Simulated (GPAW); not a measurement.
Runs of GPAW 26.7.0 on TiO. The structure is cubic, space group Pm-3m (No. 221). The conventional cell has a = 4.087 Å, b = 4.087 Å, c = 4.087 Å, α = 90.00°, β = 90.00°, γ = 90.00°. Around Ti (site symmetry 4/mmm) lie 4 O at 2.04 Å. O (site symmetry 4/mmm) is surrounded by 4 Ti at 2.04 Å. The cell comes from a database or a generator and needn't be the stable form of this composition.

```tsv
task	level	U	cell	k mesh	band path	band points	optimizer	fmax	max steps	gap on the mesh (eV)	pressure (GPa)	relaxed volume (Å³/atom)
band structure	PBEsol+U	Ti d U = 2 eV	as given	7 × 7 × 7	GXMGRX,MR	60	-	-	-	-	-4.2	-
band structure	PBEsol	-	as given	5 × 5 × 5	GXMGRX,MR	60	-	-	-	-	-7.1	-
band structure	PBEsol+U	Ti d U = 3 eV	as given	7 × 7 × 7	GXMGRX,MR	60	-	-	-	-	-2.6	-
single point	PBEsol	-	as given	7 × 7 × 7	-	-	-	-	-	none	-7.1	-
band structure	PBEsol+U	Ti d U = 1 eV	as given	7 × 7 × 7	GXMGRX,MR	60	-	-	-	-	-5.7	-
relaxation of cell and atoms	PBEsol+D3	-	relaxed	6 × 6 × 6	-	-	BFGS	0.02 eV/Å	60	none	0.0	10.84
band structure	PBEsol+U	Ti d U = 4 eV	as given	7 × 7 × 7	GXMGRX,MR	60	-	-	-	-	(a)	-
relaxation of cell and atoms	PBEsol+D3(BJ)+ATM	-	relaxed	6 × 6 × 6	-	-	BFGS	0.02 eV/Å	60	none	0.0	(b)
```

Alike in all rows: potentials or basis PAW data sets generated in the run's folder for this functional, pw; no spin polarisation; cutoff (eV) 800; smearing fermi-dirac 0.05 eV.

Q: Fill in the values left out.

A: (a) -1.0; (b) 10.81.

Caveats: U without spin polarisation on a metal has little footing (some runs); semilocal functionals often make such compounds metallic where correlation or magnetic order opens a gap, which also shifts bond lengths (some runs); the real-space grid changes only in steps as the cell moves (some runs); pairwise dispersion overbinds metals, which lowers pressure and volume (some runs).

A k mesh can miss the band edges.

A gap of «none» marks a metal or a gap under the smearing width.

Not every run made on this cell is shown here.

Time and hardware: 8 timed runs behind this (inputs of 6 atoms) took 81 s to 3.3 min of wall time each (median 2.9 min), on one thread of various AMD EPYC and Arm Neoverse processors. Of these: PBEsol single point, 81 s; PBEsol+U band structure (4 runs), 2.8 to 2.9 min each; PBEsol band structure, 3 min; PBEsol+D3 cell relaxation, 3.2 min. The times give a sense of scale, and aren't a controlled comparison. The hosts were shared, so the times are rough.
